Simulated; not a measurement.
Input, command and steps of a relaxation.

```yaml
crystal:
  lattice:
    - [6.954471, -0.10049, 0.089332]
    - [-0.10049, 6.45383, -0.036055]
    - [0.089332, -0.036055, 6.291406]
  atoms:
    - { symbol: Ba, position: [0.1204346717, 0.5796615298, 0.5149736929] }
    - { symbol: Ba, position: [0.6802919197, 0.0326709975, 0.5168740891] }
    - { symbol: Ba, position: [0.8729668727, 0.3463508027, 0.0239419068] }
    - { symbol: Ga, position: [0.2869053454, 0.7184037755, 0.9956897756] }
    - { symbol: Ga, position: [0.2408253473, 0.0516542304, 0.1739147672] }
    - { symbol: Ga, position: [0.3433671183, 0.2545951859, 0.8376212429] }
    - { symbol: Si, position: [0.628695646, 0.8684856706, 0.0271571807] }
    - { symbol: Si, position: [0.5467393554, 0.5962571298, 0.741061177] }
    - { symbol: Si, position: [0.1560362038, 0.0816834826, 0.5855004686] }
  symmetry: { detect: false }
basis:
  ecutwfc: 420
kpoints:
  mp_grid: { grid: [2, 2, 2], shift: [0.5, 0.5, 0.5] }
hamiltonian:
  xc: pbe
scf:
  occupations: { method: gaussian, width: 0.1 }
  lower_state_search: "off"
output:
  forces: true
  stress: true
  eigenvalues: true
relax:
  adjacent_minimum: "off"
  f_tol: 0.04
  max_steps: 70
  cell: { stress_tol: 0.3 }
```

```bash
dft run input.yaml --threads 2 --pin off --max-ram 4096MiB --backend cpu --events-out ev --progress --plain --runs-dir out
```

Level of theory: DFT PBE, scalar-relativistic, plane waves, PAW.

Of 14 frames 10 are shown, positions in Å and forces in eV/Å; the SCF threshold varies from step to step. Steps run on the plane waves of an earlier cell, with a Pulay correction in the pressure. The basis is chosen afresh for the last frame, the zero of the energies, and can be on the way; energy and pressure step there, also at an unchanged geometry. The mark taken_back stands on steps that the optimiser undid.

```xyz
9
Lattice="6.9545 -0.1005 0.0893 -0.1005 6.4538 -0.0361 0.0893 -0.0361 6.2914" Properties=species:S:1:pos:R:3:forces:R:3 pbc="T T T" step=1 free_energy_over_end_meV_per_atom=250.81 pressure_GPa=-0.27
Ba    0.8253    3.7104    3.2298    0.4540    0.5830   -0.4700
Ba    4.7740    0.1239    3.3115   -0.4650   -0.1240    0.0200
Ba    6.0384    2.1467    0.2161   -0.4320   -0.0070   -0.0710
Ga    2.0120    4.5717    6.2640   -0.2690   -0.6140   -0.4580
Ga    1.6852    0.3029    1.1138    0.0110    0.7640    0.9770
Ga    2.4372    1.5784    5.2913    0.8000    0.4230    0.9600
Si    4.2874    5.5409    0.1957   -0.1030   -0.5340   -0.3270
Si    3.8086    3.7665    4.6897    0.3860   -0.0130    0.2930
Si    1.1292    0.4904    3.6946   -0.3810   -0.4770   -0.9250
9
Lattice="6.8495 -0.0298 0.1505 -0.0339 6.3757 -0.1049 0.1412 -0.1007 6.3558" Properties=species:S:1:pos:R:3:forces:R:3 pbc="T T T" step=2 free_energy_over_end_meV_per_atom=180.65 pressure_GPa=-0.10
Ba    1.0113    3.7451    3.1288    0.2480   -0.0710   -0.3670
Ba    4.6503    0.0713    3.3755   -0.2180   -0.0210   -0.0560
Ba    5.8881    2.1559    0.2439   -0.2610   -0.0140   -0.0410
Ga    2.0169    4.4596    6.2409   -0.2870   -0.2090   -0.3610
Ga    1.6909    0.3802    1.2365    0.1540    0.4160    0.5210
Ga    2.4960    1.5476    5.4413    0.3220    0.2370    0.6030
Si    4.2568    5.4356    0.1423    0.0320   -0.2640   -0.0200
Si    3.8946    3.6590    4.7404    0.2100   -0.0630    0.0850
Si    1.1494    0.4902    3.7351   -0.2000   -0.0110   -0.3630
9
Lattice="6.7266 0.1150 0.4251 0.1004 6.2407 -0.2238 0.3851 -0.2098 6.4051" Properties=species:S:1:pos:R:3:forces:R:3 pbc="T T T" step=4 free_energy_over_end_meV_per_atom=94.77 pressure_GPa=-0.12
Ba    1.4408    3.5904    2.8662    0.1660   -0.1780   -0.1770
Ba    4.6635    0.0500    3.5835    0.1850   -0.0110   -0.0280
Ba    5.6777    2.1861    0.4654   -0.0230   -0.1020    0.0520
Ga    2.1091    4.4222    6.0159   -0.3000    0.4360   -0.1710
Ga    1.8582    0.4862    1.5097    0.2880   -0.2250   -0.2890
Ga    2.6966    1.5579    5.7347   -0.0930    0.1680   -0.0380
Si    4.1969    5.2874    0.2251   -0.0390    0.1040    0.2670
Si    4.1759    3.5099    4.8518   -0.0360   -0.2510   -0.1420
Si    1.3103    0.4574    3.8951   -0.1470    0.0600    0.5260
9
Lattice="6.7232 0.1499 0.5395 0.1318 6.2108 -0.2305 0.4888 -0.2144 6.3640" Properties=species:S:1:pos:R:3:forces:R:3 pbc="T T T" step=5 free_energy_over_end_meV_per_atom=60.60 pressure_GPa=-0.33
Ba    1.5927    3.5480    2.7804    0.1340   -0.1160   -0.1970
Ba    4.7544    0.0506    3.6556    0.1480   -0.0440    0.0000
Ba    5.6478    2.1796    0.5924   -0.0440   -0.0480    0.0580
Ga    2.1383    4.5182    5.8636   -0.2290    0.4730   -0.1080
Ga    1.9627    0.4721    1.5635    0.2520   -0.2630   -0.3170
Ga    2.7712    1.6123    5.7610   -0.1870    0.1740   -0.0750
Si    4.1668    5.2567    0.3208   -0.0340    0.0180    0.1530
Si    4.2790    3.4786    4.8780   -0.0230   -0.2040   -0.0500
Si    1.3722    0.4404    3.9705   -0.0170    0.0090    0.5360
9
Lattice="6.7775 0.1578 0.7742 0.1372 6.2463 -0.1903 0.7053 -0.1733 6.1312" Properties=species:S:1:pos:R:3:forces:R:3 pbc="T T T" step=7 free_energy_over_end_meV_per_atom=12.05 pressure_GPa=-0.12
Ba    1.7633    3.5766    2.6358    0.0020   -0.1330   -0.0310
Ba    4.9844    0.0288    3.7471   -0.0630   -0.0920    0.1150
Ba    5.5474    2.1312    0.9113   -0.0280    0.1180   -0.0100
Ga    2.2967    4.8279    5.6069    0.0000    0.1380   -0.0020
Ga    2.2655    0.4601    1.5620   -0.1120    0.0240   -0.1590
Ga    2.7884    1.8583    5.6148   -0.1990    0.0380    0.0800
Si    4.2096    5.1277    0.5377    0.0530   -0.0790   -0.0830
Si    4.4881    3.4348    4.8055    0.1290    0.1220   -0.0790
Si    1.5275    0.4486    3.9881    0.2190   -0.1350    0.1680
9
Lattice="6.7374 0.1986 0.9144 0.1753 6.2456 -0.2231 0.8319 -0.2031 6.0618" Properties=species:S:1:pos:R:3:forces:R:3 pbc="T T T" step=8 free_energy_over_end_meV_per_atom=20.78 pressure_GPa=0.93 taken_back
Ba    1.8773    3.5051    2.5451   -0.2570    0.3510    0.3980
Ba    5.0306   -0.0025    3.8527    0.2790    0.0920   -0.1120
Ba    5.4187    2.1936    1.0645    0.2590   -0.1160    0.0510
Ga    2.3811    4.8889    5.4893    0.3200   -0.3640    0.6300
Ga    2.3291    0.5041    1.5820   -0.2220   -0.4160   -0.3220
Ga    2.7826    1.9683    5.6113    0.1130   -0.0310   -0.1820
Si    4.2308    5.0797    0.5742   -0.0290    0.2060   -0.0590
Si    4.6438    3.4185    4.7607   -0.1450   -0.1890   -0.0300
Si    1.7151    0.3626    4.0505   -0.3180    0.4670   -0.3740
9
Lattice="6.7123 0.1276 0.9912 0.1108 6.2930 -0.2752 0.9007 -0.2540 6.0610" Properties=species:S:1:pos:R:3:forces:R:3 pbc="T T T" step=10 free_energy_over_end_meV_per_atom=1.53 pressure_GPa=0.16
Ba    1.7168    3.5090    2.6600   -0.0080    0.0220    0.0480
Ba    5.0905   -0.0544    3.8217    0.0110   -0.0030   -0.0160
Ba    5.3990    2.2175    1.1019   -0.0430   -0.0180    0.0470
Ga    2.4594    4.7817    5.5560    0.0490   -0.0390    0.0140
Ga    2.2462    0.4315    1.5714   -0.0300    0.0070    0.0520
Ga    2.8804    1.8888    5.6031   -0.0100   -0.0300   -0.0200
Si    4.1949    5.1445    0.5195   -0.0220   -0.0230   -0.0560
Si    4.6903    3.3599    4.7287    0.0290   -0.0080   -0.0410
Si    1.7102    0.3074    4.0780    0.0240    0.0920   -0.0280
9
Lattice="6.7032 0.1031 1.0785 0.0883 6.3161 -0.3006 0.9794 -0.2780 6.0551" Properties=species:S:1:pos:R:3:forces:R:3 pbc="T T T" step=11 free_energy_over_end_meV_per_atom=0.79 pressure_GPa=0.13
Ba    1.7109    3.5041    2.6983   -0.0510    0.0520    0.0340
Ba    5.1382   -0.0979    3.8478    0.0510    0.0170   -0.0330
Ba    5.3340    2.2253    1.1886    0.0350   -0.0180   -0.0380
Ga    2.5433    4.7708    5.5680   -0.0090   -0.0570   -0.0160
Ga    2.2510    0.4243    1.6038    0.0090    0.0100    0.0180
Ga    2.9280    1.8922    5.6263    0.0410   -0.0410   -0.0060
Si    4.1704    5.1348    0.5009    0.0110    0.0580    0.0270
Si    4.7672    3.3199    4.7070   -0.0350    0.0090    0.0460
Si    1.7777    0.2929    4.1228   -0.0520   -0.0280   -0.0330
9
Lattice="6.7098 0.0760 1.1001 0.0632 6.3259 -0.2998 0.9992 -0.2773 6.0583" Properties=species:S:1:pos:R:3:forces:R:3 pbc="T T T" step=13 free_energy_over_end_meV_per_atom=0.15 pressure_GPa=0.00
Ba    1.6853    3.5018    2.7172    0.0000    0.0000   -0.0030
Ba    5.1707   -0.1054    3.8398    0.0040    0.0000   -0.0080
Ba    5.3274    2.2342    1.1840    0.0040   -0.0020    0.0050
Ga    2.5492    4.7507    5.5837   -0.0020    0.0020    0.0030
Ga    2.2596    0.4104    1.6291    0.0030    0.0030   -0.0110
Ga    2.9535    1.8481    5.6411    0.0090    0.0050   -0.0010
Si    4.1627    5.1591    0.5059   -0.0050   -0.0070   -0.0100
Si    4.7581    3.3277    4.7284   -0.0080   -0.0020    0.0100
Si    1.7784    0.2720    4.1346   -0.0050    0.0010    0.0140
9
Lattice="6.7098 0.0760 1.1001 0.0632 6.3259 -0.2998 0.9992 -0.2773 6.0583" Properties=species:S:1:pos:R:3:forces:R:3 pbc="T T T" step=14 free_energy_over_end_meV_per_atom=0.00 pressure_GPa=0.01
Ba    1.6853    3.5018    2.7172    0.0000    0.0000   -0.0030
Ba    5.1707   -0.1054    3.8398    0.0040    0.0000   -0.0070
Ba    5.3274    2.2342    1.1840    0.0040   -0.0020    0.0050
Ga    2.5492    4.7507    5.5837   -0.0020    0.0030    0.0030
Ga    2.2596    0.4104    1.6291    0.0030    0.0030   -0.0110
Ga    2.9535    1.8481    5.6411    0.0080    0.0040   -0.0010
Si    4.1627    5.1591    0.5059   -0.0050   -0.0070   -0.0100
Si    4.7581    3.3277    4.7284   -0.0090   -0.0020    0.0110
Si    1.7784    0.2720    4.1346   -0.0040    0.0010    0.0140
```

It took 35 s on 2 threads of Intel(R) Xeon(R) 6975P-C (Granite Rapids), on a shared host, peak memory 0.57 GiB.

The k mesh is coarse.